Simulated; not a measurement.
# RbCl: a single-point run

The task is a single-point run on RbCl. The structure is shown as the input types it.

Program: an electronic-structure code. Level of theory: density functional or hybrid calculation with the settings of its input, plane waves (as first typed). These are calculated values, not measurements.

3 further runs of the same task are left out: 1 for a known fault of the program, 2 that didn't finish.

### Step 1. The starting structure

Symmetry: Pm-3m, No. 221, cubic system. The conventional cell has a = 3.932 Å, b = 3.932 Å, c = 3.932 Å, α = 90.00°, β = 90.00°, γ = 90.00°. Around Rb (site symmetry m-3m) lie 8 Cl at 3.41 Å. Around Cl (site symmetry m-3m) lie 8 Rb at 3.41 Å.

Structure file:

```cif
data_structure
_symmetry_space_group_name_H-M 'P 1'
_symmetry_Int_Tables_number 1
_cell_length_a 3.9325
_cell_length_b 3.9325
_cell_length_c 3.9325
_cell_angle_alpha 90.000
_cell_angle_beta 90.000
_cell_angle_gamma 90.000
_cell_volume 60.81
loop_
_atom_site_label
_atom_site_type_symbol
_atom_site_fract_x
_atom_site_fract_y
_atom_site_fract_z
_atom_site_occupancy
Rb1 Rb 0.00000 0.00000 0.00000 1
Cl1 Cl 0.50000 0.50000 0.50000 1
```

### Step 2. Running it

Contents of input.yaml:

```yaml
crystal:
  lattice:
    - [3.9324570553, 0.0, 0.0]
    - [0.0, 3.9324570553, 0.0]
    - [0.0, 0.0, 3.9324570553]
  atoms:
    - { symbol: Rb, position: [0.0, 0.0, 0.0] }
    - { symbol: Cl, position: [0.5, 0.5, 0.5] }
kpoints:
  mp_grid: { grid: [1, 1, 1] }
hamiltonian:
  xc: r2scan
scf:
  occupations: { method: fixed }
  n_extra_bands: 4
output:
  forces: true
  stress: true
  eigenvalues: true
```

Started as:

```sh
> dft run input.yaml --threads 4 --pin off --max-ram 3686MiB --backend cpu --events-out ev --progress --plain --runs-dir out
```

Q: Will this input give a usable result? If not, why, and what should change?

The program finished normally. It gives a pressure of 20 GPa, which is large; a structure far from rest gives such values too, whatever the setting.

The suspect setting: kpoints.mp_grid.grid is [1, 1, 1]. One k-point can't sample the Brillouin zone of so small a cell.

The test: set kpoints.mp_grid.grid to [4, 4, 4].

Of two timed runs behind this (inputs of 2 atoms), the shorter took 0.71 s of wall time and the longer 1 s, on 4 threads of Arm Neoverse V1. Among them: r2SCAN single point, 1 s. The hosts were shared, so the times are rough. The program was a development build.
